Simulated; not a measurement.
Level of theory: DFT PBE, scalar-relativistic, plane waves, PAW. All cells share a 420 eV cutoff and Γ-centred k meshes spaced at most about 0.3 Å⁻¹ (about 0.25 or finer for metals, 2π included). No spin polarisation in the final relaxations.

Temperature and zero-point effects are left out. Lower structures may exist.

**Question.** Order these relaxed structures of Cr2B by energy, lowest first, with the energy over the lowest of them.
1. Space group I4/mmm (No. 139), tetragonal, a = 3.587 Å, c = 4.869 Å. Around Cr lie 4 B at 2.17 Å and 6 Cr at 2.43–2.54 Å; B is surrounded by 8 Cr at 2.17 Å.
2. Space group C2/m (No. 12), monoclinic, a = 5.411 Å, b = 3.919 Å, c = 3.107 Å, β = 112.0°. Cr is surrounded by 1 B at 2.04 Å, 3 B at 2.21–2.27 Å, 3 Cr at 2.28–2.36 Å, 2 Cr at 2.72 Å and 1 Cr at 2.91 Å; around B lie 2 Cr at 2.04 Å and 6 Cr at 2.21–2.27 Å.
3. Space group P4/mmm (No. 123), tetragonal, a = 3.459 Å, c = 2.638 Å. Around Cr lie 4 B at 2.17 Å, 4 Cr at 2.45 Å and 2 Cr at 2.64 Å; B has 8 Cr at 2.17 Å and 2 B at 2.64 Å.
4. Space group I4/mcm (No. 140), tetragonal, a = 5.134 Å, c = 4.276 Å. Around Cr lie 4 B at 2.19 Å, 3 Cr at 2.41–2.46 Å and 8 Cr at 2.71–2.73 Å; B is surrounded by 2 B at 2.14 Å and 8 Cr at 2.19 Å.

**Answer.** 4 (0 meV/atom), 2 (444 meV/atom), 1 (510 meV/atom), 3 (690 meV/atom). Forms: 4 I4/mcm; 2 C2/m; 1 I4/mmm; 3 P4/mmm. Counting B atoms around Cr (those within 1.25 times the shortest such distance or 1.15 times the sum of covalent radii): cell 4 has Cr 4; cell 2 has Cr 4; cell 1 has Cr 4; cell 3 has Cr 4.

The I4/mcm cell at 9.4 Å³/atom was relaxed from a cell as deposited in COD. Trial moments died out on the coarse mesh in I4/mcm, C2/m, I4/mmm and P4/mmm; another magnetic start might hold. Cells relaxed within their symmetry can be saddle points. The C2/m cell of Cr2B came from shaking the I4/mmm one. Some types were kept out of the candidates beforehand, so the set may lack a known form.

Wall time of the runs with 3 to 6 atoms in the input, where recorded: PBE single point (5 runs), 1.9 to 29 s each; PBE cell relaxation (4 runs), 64 s to 2.8 min each. They ran on one thread of Intel Xeon at 2.7 GHz. Launch command: `dft run input.yaml --threads 1 --pin off --max-ram 2560MiB --backend cpu --events-out ev --progress --plain --runs-dir out`. The times give a sense of scale, and aren't a controlled comparison. The hosts were shared, and the program was a development build.
